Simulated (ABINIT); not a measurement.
Runs of ABINIT 10.8.3 (patched build) on SrMoO3. Symmetry: Pm-3m, No. 221, cubic system. Conventional cell: a = 4.081 Å, b = 4.081 Å, c = 4.081 Å, α = 90.00°, β = 90.00°, γ = 90.00°. Mo (site symmetry m-3m) is surrounded by 6 O at 2.04 Å. Sr (site symmetry m-3m) is surrounded by 12 O at 2.89 Å. Around O (site symmetry 4/mmm) lie 2 Mo at 2.04 Å. The cell is a database's computed one.

```tsv
task	level	potentials or basis	cell	cutoff (eV)	cell freedom (optcell)	optimiser (ionmov)	cutoff smearing ecutsm (Ha)	force stop (Ha/bohr)	gap on the mesh (eV)	pressure (GPa)
single point	PBE	PseudoDojo NC SR PBE v0.4 stringent	as given	1252	-	-	-	-	none	-10.3
single point	PBEsol	PseudoDojo NC SR PBEsol v0.4 stringent	as given	1143	-	-	-	-	none	(a)
single point	PBE	PseudoDojo NC SR PBE v0.4.1 standard	cell relaxed	1143	-	-	-	-	none	0.0
relaxation of cell and atoms	PBE	PseudoDojo NC SR PBE v0.4.1 standard	relaxed	1143	2	2	0.5	2e-05	none	0.0
```

Alike in all rows: no spin polarisation; k mesh 5 × 5 × 5; smearing fermi-dirac 0.05 eV.

Estimate the missing entries.

(a) -16.2.

Caveats: so large a pressure means that the cell lies far from this level's equilibrium, or that cutoff or potentials fall short (some runs).

A k mesh can miss the band edges, and the runs leave out spin-orbit coupling on Mo, Sr.

A gap of «none» marks a metal or a gap under the smearing width.

Wall-clock times with 5 atoms in the input: PBEsol single point, 67 s on one thread of Arm Neoverse V2; PBE single point (2 runs), 74 to 86 s each on one thread of Arm Neoverse V1; PBE cell relaxation, 6.8 min on one thread of Arm Neoverse V1. Launch command: `abinit run.abi > log 2>&1`. Each time covers all that its run computed. The hosts were shared with other jobs, which can slow a run.
